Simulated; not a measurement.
NiO2, 3 atoms in the cell. It takes space group P-3m1 (No. 164, trigonal). The conventional cell has a = 2.799 Å, b = 2.799 Å, c = 4.618 Å, α = 90.00°, β = 90.00°, γ = 120.00°. Ni (site symmetry -3m) has 6 O at 1.88 Å as nearest neighbours. O (site symmetry 3m) is surrounded by 3 Ni at 1.88 Å. The cell comes from a database or a generator and needn't be the stable form of this composition.

```yaml
Program: an electronic-structure code
Task: relaxation of cell and atoms
Functional: PBE
Potentials_or_basis: built-in PAW
Cutoff: "420 eV (not typed: the program's choice for these potentials)"
k_mesh: 8 × 8 × 5
Occupations: fermi-dirac, width 0.05 eV
Spin: collinear spin, ferromagnetic start
Starting_moments: "[1.0, 0.0, 0.0] μB"
Target_pressure: 10 GPa
Target_pressure_GPa: 10
```

Potentials or basis: built-in PAW.

The run is started by

```console
$ dft run input.yaml --threads 2 --pin off --max-ram 5632MiB --backend cpu --events-out ev --progress --plain --runs-dir out
```

Hardware: 2 threads of Arm Neoverse V2, with other jobs on the host.

Estimate the wall time of this run.

Wall time 30 s on 2 threads of Arm Neoverse V2 (shared host), peak memory 0.32 GiB. Counts: scf iterations 117, plane waves 553, k points 40, bands 20, ion steps 13.
